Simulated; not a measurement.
Electric field gradients in K₂Si₄O₉

The cell is a Materials Project structure (computed, not necessarily an observed phase), taken as it stands.

Space group P-1 (No. 2); a = 4.9389, b = 8.3464, c = 12.1241 Å, α = 71.14°, β = 89.68°, γ = 89.08°.

```
site  Wyckoff  site symmetry       x       y       z
  K1       2i              1  0.7426  0.5869  0.3476
  K3       2i              1  0.2366  0.9358  0.1388
 Si5       2i              1  0.7161  0.1837  0.5540
 Si6       2i              1  0.2051  0.4423  0.1460
 Si7       2i              1  0.2107  0.1996  0.3993
Si11       2i              1  0.7063  0.6709  0.0631
 O13       2i              1  0.7142  0.6510  0.7191
 O14       2i              1  0.9019  0.2296  0.4344
 O15       2i              1  0.3940  0.6046  0.0927
 O17       2i              1  0.4038  0.2116  0.5033
 O20       2i              1  0.7595  0.6919  0.9246
 O23       2i              1  0.8935  0.5075  0.1407
 O24       2i              1  0.2433  0.0200  0.3764
 O26       2i              1  0.7681  0.2955  0.6331
 O29       2i              1  0.2489  0.1626  0.9073
```

One atom of each set is listed.

All values are calculated (DFT, r2SCAN, plane waves and PAW, scalar-relativistic, 500 eV cutoff, Γ-centred 5×3×2 k-points, Fermi–Dirac smearing 0.02 eV), not measured.

V_zz is the principal component of the electric field gradient with the largest magnitude, η = (V_xx − V_yy)/V_zz and C_Q = eQV_zz/h.

K-39: I = 3/2, Q = 60.30 mb; ¹⁷O: I = 5/2, Q = -25.58 mb. Nuclear quadrupole moments: year-2017 set (Pyykkö).

Task: Give the quadrupolar parameters of the distinct sites.

Result: 

```csv
site,atoms,first shell,"V_xx, V_yy, V_zz (10²¹ V/m²)",η,C_Q (MHz)
K1,2,5 O at 2.66–2.92 Å; also 2 O at 3.12–3.30 Å,"0.40, 2.18, -2.58",0.69,-3.77
K3,2,7 O at 2.67–3.18 Å,"-0.94, -1.17, 2.12",0.11,3.09
Si5,2,4 O at 1.56–1.65 Å,"2.41, 2.71, -5.12",0.06,–
Si6,2,4 O at 1.61–1.62 Å,"0.088, 0.35, -0.44",0.60,–
Si7,2,4 O at 1.61–1.62 Å,"0.069, 0.27, -0.34",0.59,–
Si11,2,4 O at 1.56–1.66 Å,"2.31, 2.84, -5.14",0.10,–
O13,2,"2 Si at 1.61–1.62 Å, angle 145°; also 1 K at 3.30 Å","-3.18, -5.74, 8.92",0.29,-5.52
O14,2,"2 Si at 1.62–1.65 Å, angle 138°; also 1 K at 2.92 Å","-2.87, -5.39, 8.26",0.31,-5.11
O15,2,"2 Si at 1.61–1.65 Å, angle 145°; also 1 K at 3.08 Å","-3.74, -4.89, 8.63",0.13,-5.34
O17,2,"2 Si at 1.61–1.65 Å, angle 144°; also 1 K at 2.92 Å","-3.62, -4.87, 8.49",0.15,-5.25
O20,2,"2 Si at 1.62–1.65 Å, angle 133°; also 1 K at 2.95 Å","-2.57, -5.58, 8.16",0.37,-5.05
O23,2,"2 Si at 1.62–1.66 Å, angle 138°; also 1 K at 2.89 Å","-3.03, -5.37, 8.40",0.28,-5.19
O24,2,"2 Si at 1.62–1.64 Å, angle 142°; also 1 K at 3.18 Å","-3.25, -5.26, 8.51",0.24,-5.26
O26,2,1 Si at 1.56 Å; also 3 K at 2.66–2.82 Å,"-1.41, -2.19, 3.60",0.22,-2.23
O29,2,1 Si at 1.56 Å; also 4 K at 2.67–3.12 Å,"-1.32, -2.41, 3.73",0.29,-2.31
```

At O13, O14, O15, O17, O20 and O23 and others V_zz runs parallel to the line that joins its two neighbours (within 2°) in each case. At Si5 and Si11 V_zz points along its shortest bond, to O (within 3°) in each case. At O26 and O29 V_zz points along its bond to Si (within 5°) in each case.

Si has no stable isotope with a ground-state quadrupole moment in the table, so no C_Q is given.

Hardware: 1 thread of Intel Xeon Platinum 8375C CPU @ 2.90GHz (Ice Lake) (x86_64; 16 cores open to the job, memory cap 2.5 GiB, no GPU), a shared host with a load of 0.6 a core. Wall time 2.7 min, CPU time 2.7 min, peak memory 2.1 GiB.
